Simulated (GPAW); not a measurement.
# ScAs (Fm-3m) in GPAW: notebook

The runs below take ScAs through band structure, equation of state, with PBE, revPBE+D3.

Everything below comes from runs of GPAW 26.7.0. Logs are shortened: lines on timing, memory, paths and dates and some standing lists are left out, and cuts for length are marked. The log counts tension as positive stress, the text compression.

## Step 1: The structure

The structure is cubic, space group Fm-3m (No. 225). The conventional cell has a = 5.464 Å, b = 5.464 Å, c = 5.464 Å, α = 90.00°, β = 90.00°, γ = 90.00°. Around As (site symmetry m-3m) lie 6 Sc at 2.73 Å. Around Sc (site symmetry m-3m) lie 6 As at 2.73 Å.

## Step 2: Band structure, PBE, spin-orbit coupling, no magnetisation

File run.py:

```python
import numpy as np
from ase.dft.bandgap import bandgap
from ase.io import read, write
from ase.units import GPa
from gpaw import GPAW, PW
from gpaw.spinorbit import soc_eigenstates

atoms = read('ScAs.xyz')

calc = GPAW(mode=PW(600),
            xc='PBE',
            kpts={'size': (8, 8, 8), 'gamma': True},
            occupations={'name': 'fermi-dirac', 'width': 0.05},
            nbands=18,
            convergence={'density': 1e-05, 'energy': 1e-05},
            maxiter=150,
            txt='gpaw.txt')
atoms.calc = calc
energy = atoms.get_potential_energy()
forces = atoms.get_forces()
stress = atoms.get_stress()
calc.write('gs.gpw')
write('result.traj', atoms)
print(f'Energy: {energy:.6f} eV')
print('Forces (eV/A):')
print(forces.round(4))
print('Stress (GPa):', (stress / GPa).round(3))
print('Fermi level:', round(calc.get_fermi_level(), 4), 'eV')
print(f'Gap: {bandgap(calc)[0]:.4f} eV, direct: {bandgap(calc, direct=True)[0]:.4f} eV')

path = atoms.cell.bandpath('GXWKGLUWLK,UX', npoints=100, eps=1e-4)
bs_calc = calc.fixed_density(kpts=path, symmetry='off', nbands=29,
                             convergence={'bands': 'CBM+6.0', 'eigenstates': 1e-6}, txt='bands.txt')
bs = bs_calc.band_structure()
bs.write('bs.json')
print(f'Gap on the path: {bandgap(bs_calc)[0]:.4f} eV')

soc = soc_eigenstates(bs_calc, theta=90, phi=45)
np.savetxt('soc_bands.dat', soc.eigenvalues(), fmt='%.4f')
mesh = soc_eigenstates('gs.gpw', theta=90, phi=45)
np.savetxt('soc_mesh.dat', mesh.eigenvalues(), fmt='%.4f')
print('Fermi level with spin-orbit coupling:', round(mesh.fermi_level, 4), 'eV')
```

File ScAs.xyz:

```xyz
2
Lattice="0.0000000000 2.7320000000 2.7320000000 2.7320000000 0.0000000000 2.7320000000 2.7320000000 2.7320000000 0.0000000000" Properties=species:S:1:pos:R:3 pbc="T T T"
As     2.7320000000      2.7320000000      2.7320000000
Sc     0.0000000000      0.0000000000      0.0000000000
```

Potentials or basis: GPAW PAW data sets (gpaw-data 1.2.1), pw.

Started as:

```sh
$ OMP_NUM_THREADS=1 python run.py
```

gpaw.txt:

```text
__  _  _
 | _ |_)|_||  |
 |__||  | ||/\| - 26.7.0

Input parameters:
  mode=PW(ecut=600.0),
  convergence={'density': 1e-05, 'energy': 1e-05},
  kpts=MonkhorstPack(size=(8, 8, 8), gamma=True),
  maxiter=150,
  nbands=18,
  occupations=Occupations(name='fermi-dirac', width=0.05),
  xc=XC(name='PBE')

Diagonalizing LCAO Hamiltonian
Converting LCAO to pw mode

                As

       Sc

Atoms  # Å, Bohr magnetons
|   | symbol |        x |        y |        z |    initial magnetic moments |
|---|--------|----------|----------|----------|-----------------------------|
| 0 |     As | 2.732000 | 2.732000 | 2.732000 | ( 0.0000,  0.0000,  0.0000) |
| 1 |     Sc | 0.000000 | 0.000000 | 0.000000 | ( 0.0000,  0.0000,  0.0000) |

Unit cell  # Å
| periodic |        x |        y |        z |  lengths |    angles |
|----------|----------|----------|----------|----------|-----------|
|      yes | 0.000000 | 2.732000 | 2.732000 | 3.863631 | 60.000000 |
|      yes | 2.732000 | 0.000000 | 2.732000 | 3.863631 | 60.000000 |
|      yes | 2.732000 | 2.732000 | 0.000000 | 3.863631 | 60.000000 |

Number of symmetries: 48
Symmetry operations  # r_c * U_cc + t_c -> r_c
|    | kind |            matrix            |
|----|------|------------------------------|
|  0 |  σ   |  1, 0, 0,  1, 0,-1,  1,-1, 0 |
|  1 |  C2  |  1, 0, 0,  1,-1, 0,  1, 0,-1 |
|  2 |  E   |  1, 0, 0,  0, 1, 0,  0, 0, 1 |
|  3 |  σ   |  1, 0, 0,  0, 0, 1,  0, 1, 0 |
|  4 |  C4  |  1, 0,-1,  1, 0, 0,  1,-1, 0 |
|  5 |  S6  |  1, 0,-1,  1,-1, 0,  1, 0, 0 |
|  6 |  σ   |  1, 0,-1,  0, 1,-1,  0, 0,-1 |
|  7 |  C3  |  1, 0,-1,  0, 0,-1,  0, 1,-1 |
|  8 |  S6  |  1,-1, 0,  1, 0, 0,  1, 0,-1 |
|  9 |  C4  |  1,-1, 0,  1, 0,-1,  1, 0, 0 |
| 10 |  C3  |  1,-1, 0,  0,-1, 1,  0,-1, 0 |
| 11 |  σ   |  1,-1, 0,  0,-1, 0,  0,-1, 1 |
| 12 |  σ   |  0, 1, 0,  1, 0, 0,  0, 0, 1 |
| 13 |  C4  |  0, 1, 0,  0, 1,-1, -1, 1, 0 |
| 14 |  C3  |  0, 1, 0,  0, 0, 1,  1, 0, 0 |
| 15 |  S6  |  0, 1, 0, -1, 1, 0,  0, 1,-1 |
| 16 |  C2  |  0, 1,-1,  1, 0,-1,  0, 0,-1 |
| 17 |  σ   |  0, 1,-1,  0, 1, 0, -1, 1, 0 |
| 18 |  S4  |  0, 1,-1,  0, 0,-1,  1, 0,-1 |
| 19 |  C4  |  0, 1,-1, -1, 1, 0,  0, 1, 0 |
| 20 |  C3  |  0, 0, 1,  1, 0, 0,  0, 1, 0 |
| 21 |  σ   |  0, 0, 1,  0, 1, 0,  1, 0, 0 |
| 22 |  S6  |  0, 0, 1,  0,-1, 1, -1, 0, 1 |
| 23 |  C4  |  0, 0, 1, -1, 0, 1,  0,-1, 1 |
| 24 |  S4  |  0, 0,-1,  1, 0,-1,  0, 1,-1 |
| 25 |  C3  |  0, 0,-1,  0, 1,-1,  1, 0,-1 |
| 26 |  C2  |  0, 0,-1,  0,-1, 0, -1, 0, 0 |
| 27 |  S6  |  0, 0,-1, -1, 0, 0,  0,-1, 0 |
| 28 |  S4  |  0,-1, 1,  1,-1, 0,  0,-1, 0 |
| 29 |  C4  |  0,-1, 1,  0, 0, 1, -1, 0, 1 |
| 30 |  C2  |  0,-1, 1,  0,-1, 0,  1,-1, 0 |
| 31 |  σ   |  0,-1, 1, -1, 0, 1,  0, 0, 1 |
| 32 |  C3  |  0,-1, 0,  1,-1, 0,  0,-1, 1 |
| 33 |  S6  |  0,-1, 0,  0, 0,-1, -1, 0, 0 |
| 34 |  S4  |  0,-1, 0,  0,-1, 1,  1,-1, 0 |
| 35 |  C2  |  0,-1, 0, -1, 0, 0,  0, 0,-1 |
| 36 |  C2  | -1, 1, 0,  0, 1, 0,  0, 1,-1 |
| 37 |  S6  | -1, 1, 0,  0, 1,-1,  0, 1, 0 |
| 38 |  S4  | -1, 1, 0, -1, 0, 1, -1, 0, 0 |
| 39 |  C3  | -1, 1, 0, -1, 0, 0, -1, 0, 1 |
| 40 |  S6  | -1, 0, 1,  0, 0, 1,  0,-1, 1 |
| 41 |  C2  | -1, 0, 1,  0,-1, 1,  0, 0, 1 |
| 42 |  C3  | -1, 0, 1, -1, 1, 0, -1, 0, 0 |
| 43 |  S4  | -1, 0, 1, -1, 0, 0, -1, 1, 0 |
| 44 |  C2  | -1, 0, 0,  0, 0,-1,  0,-1, 0 |
| 45 |  i   | -1, 0, 0,  0,-1, 0,  0, 0,-1 |
| 46 |  σ   | -1, 0, 0, -1, 1, 0, -1, 0, 1 |
| 47 |  C2  | -1, 0, 0, -1, 0, 1, -1, 1, 0 |

BZ-sampling:
  Number of BZ points: 512
  Number of IBZ points: 29

  Monkhorst-Pack size: [8, 8, 8]
  Monkhorst-Pack shift: [0.0625, 0.0625, 0.0625]

K-points  # in reciprocal-cell coordinates
|     |                                coordinates |     weight |
|-----|--------------------------------------------|------------|
|   0 | (  0.00000000,   0.00000000,   0.00000000) | 0.00195312 |
|   1 | (  0.12500000,   0.12500000,   0.00000000) | 0.01171875 |
|   2 | (  0.12500000,   0.12500000,   0.12500000) | 0.01562500 |
|   3 | (  0.25000000,   0.12500000,   0.12500000) | 0.02343750 |
|   4 | (  0.25000000,   0.25000000,   0.00000000) | 0.01171875 |
|   5 | (  0.25000000,   0.25000000,   0.12500000) | 0.04687500 |
|   6 | (  0.25000000,   0.25000000,   0.25000000) | 0.01562500 |
|   7 | (  0.37500000,   0.25000000,  -0.37500000) | 0.04687500 |
|   8 | (  0.37500000,   0.25000000,   0.12500000) | 0.04687500 |
|   9 | (  0.37500000,   0.25000000,   0.25000000) | 0.04687500 |
| ... |                                            |            |
|  28 | (  0.50000000,   0.50000000,   0.50000000) | 0.00781250 |

Plane wave coefficients: 1380
Cutoff: 600.0 eV

Spin-components: 1 (collinear spins)
Bands:           18
Projectors:      11
Spin-degeneracy: 2
Datatype:        complex128

Parallelization:
  kpt:    1
  domain: 1
  band:   1

Density:
  Valence electrons: 16.0
  Components: 1
  Grid points: [24 24 24]
  Charge: 0.0  # |e|

Potential:
  Grid points: [24 24 24]

species:
  As:
    name:    Arsenic
    Z:       33.0
    valence: 5
    core:    28
    charge:  0.0  # [|e|]
    compensation charges:
      type: gauss
      rc: 0.33  # [Å]
      lmax: 2
    cutoffs:
      filter: 1.87  # [Å]
      core: 2.96  # [Å]
    projectors
    | kind |    occ | energy [eV] | rcut [Å] |
    |------|--------|-------------|----------|
    |   4s |  2.000 |     -14.487 |    1.058 |
    |   4p |  3.000 |      -5.196 |    1.058 |
    |    s |        |      12.725 |    1.058 |
    |    p |        |      22.016 |    1.058 |
    |    d |        |       0.000 |    1.058 |

    Using partial waves for As as LCAO basis

  Sc:
    name:    Scandium
    Z:       21.0
    valence: 11
    core:    10
    charge:  0.0  # [|e|]
    compensation charges:
      type: gauss
      rc: 0.39  # [Å]
      lmax: 2
    cutoffs:
      filter: 2.14  # [Å]
      core: 1.08  # [Å]
    projectors
    | kind |    occ | energy [eV] | rcut [Å] |
    |------|--------|-------------|----------|
    |   3s |  2.000 |     -55.031 |    1.228 |
    |   4s |  2.000 |      -4.183 |    1.228 |
    |   3p |  6.000 |     -33.625 |    1.281 |
    |   4p |  0.000 |      -1.467 |    1.281 |
    |   3d |  1.000 |      -3.233 |    1.196 |
    |    d |        |      23.979 |    1.196 |

    Using partial waves for Sc as LCAO basis

Reference energy: -82291.856721  # eV

eigensolver:
  PPCG
  Converge bands: occupied
  niter=2

density mixing:
  MSR1-Mixer
  Pratt-step length: 0.05
  Maximum mixing coefficient: 0.75
  Old densities: 10
  SVD Regularization: 0.005
  Good broyden scale: 1.0
  Trust region scale: 1.0
  Backstep threshold: 4.0
  History deletion threshold: 6.0
  Fourier metric: weight=20.0, sigma=0.015

occupation numbers:
  Fermi-Dirac:
    width: 0.0500  # eV

poisson solver:
  ecut: 4800.0  # eV

xc functional:
  name: PBE with 2 nearest neighbor stencil

convergence criteria:
- Maximum integral of absolute [dens]ity change: 1e-05 electrons / valence electron
- Maximum [total energy] change in last 3 cyles: 1e-05 eV / valence electron
- Maximum integral of absolute [eigenst]ate change: 4e-08 eV^2 / valence electron
maximum number of iterations: 150

SCF iterations
|iter     | |      energy | eigst |  dens |
|---------|-|-------------|-------|-------|
|iter:   1| |  -12.310631 | -0.02 |       |
|iter:   2| |  -12.240070 | -1.88 | -1.14 |
|iter:   3| |  -12.088384 | -1.45 | -1.19 |
|iter:   4| |  -12.097419 | -3.11 | -1.66 |
|iter:   5| |  -12.101650 | -3.05 | -1.93 |
|iter:   6| |  -12.101640 | -4.88 | -3.34 |
|iter:   7| |  -12.101640c| -6.78 | -3.93 |
|iter:   8| |  -12.101640c| -7.19 | -4.31 |
|iter:   9| |  -12.101640c| -7.94c| -5.52c|

Converged in 9 steps
Energy contributions relative to reference atoms: (reference = -82291.856721)

Energy contributions:
  Kinetic:          14.382752
  Coulomb:         -14.111185
  Zero:              0.141512
  External:          0.000000
  Xc:              -12.513435
  Entropy:          -0.002569
  Spinorbit:         0.000000
  ----------------------------
  Free energy:     -12.102924
  Extrapolated:    -12.101640

dipole moment: (-14.639421, -14.639421, -14.639421)  # |e|*Ang

Fermi level: 6.899
Eigenvalues  # (at kpt = [0.000, 0.000, 0.000])
| band index |      eig [eV] | occ [0-2] |
|------------|---------------|-----------|
|          0 |       -42.665 |     2.000 |
|          1 |       -21.264 |     2.000 |
|          2 |       -21.264 |     2.000 |
|          3 |       -21.264 |     2.000 |
|          4 |        -4.703 |     2.000 |
|          5 |         7.855 |     0.000 |
|          6 |         7.855 |     0.000 |
|          7 |         7.855 |     0.000 |
|          8 |         7.926 |     0.000 |
|          9 |         7.926 |     0.000 |
|         10 |         7.926 |     0.000 |
|         11 |         8.350 |     0.000 |
|         12 |         8.350 |     0.000 |
|        ... |               |           |
|         17 |        18.317 |     0.000 |

No gap
No difference between direct/indirect transitions

Forces  # eV/Ang
|       x |        y |        z |
|---------|----------|----------|
| 0.00000 | -0.00000 | -0.00000 |  # As   0
| 0.00000 |  0.00000 |  0.00000 |  # Sc   1

Stress tensor  # eV/Ang^3
|         x |         y |         z |
|-----------|-----------|-----------|
| -0.005770 |  0.000000 |  0.000000 |
|  0.000000 | -0.005770 |  0.000000 |
|  0.000000 |  0.000000 | -0.005770 |

# Writing to gs.gpw (mode='')
```

Wall time 28 s (1 thread of INTEL XEON PLATINUM 8581C at 2.30GHz (Emerald Rapids), shared host); peak memory 0.32 GiB.

Results:

* Free energy: -12.1029 eV
* Pressure: 0.9 GPa
* Band gap along the path: none (metal or under the smearing width)

Levels at the corners of the path, in eV from the Fermi level:
| point | band 14 | band 15 | band 16 | band 17 | band 18 | band 19 |
| --- | --- | --- | --- | --- | --- | --- |
| Γ | 1.01 | 1.01 | 1.01 | 1.02 | 1.02 | 1.06 |
| X | -1.04 | -0.84 | -0.84 | -0.53 | -0.53 | 2.09 |
| W | -2.97 | -2.41 | -2.41 | 2.21 | 2.21 | 2.25 |
| K | -3.10 | -1.52 | -1.52 | 1.14 | 1.14 | 2.68 |
| Γ | 1.01 | 1.01 | 1.01 | 1.02 | 1.02 | 1.06 |
| L | -1.98 | -1.86 | -1.86 | 2.52 | 2.52 | 2.52 |
| U | -3.10 | -1.52 | -1.52 | 1.14 | 1.14 | 2.68 |
| W | -2.97 | -2.41 | -2.41 | 2.21 | 2.21 | 2.25 |
| L | -1.98 | -1.86 | -1.86 | 2.52 | 2.52 | 2.52 |
| K | -3.10 | -1.52 | -1.52 | 1.14 | 1.14 | 2.68 |
| U | -3.10 | -1.52 | -1.52 | 1.14 | 1.14 | 2.68 |
| X | -1.04 | -0.84 | -0.84 | -0.53 | -0.53 | 2.09 |

Caveat: spin-orbit coupling was added after a scalar SCF, so levels and gaps hold it while energy, forces, pressure and moments don't; this program's spin-orbit splittings come out too wide for heavy elements.

(Continued in part 2 of 2.)
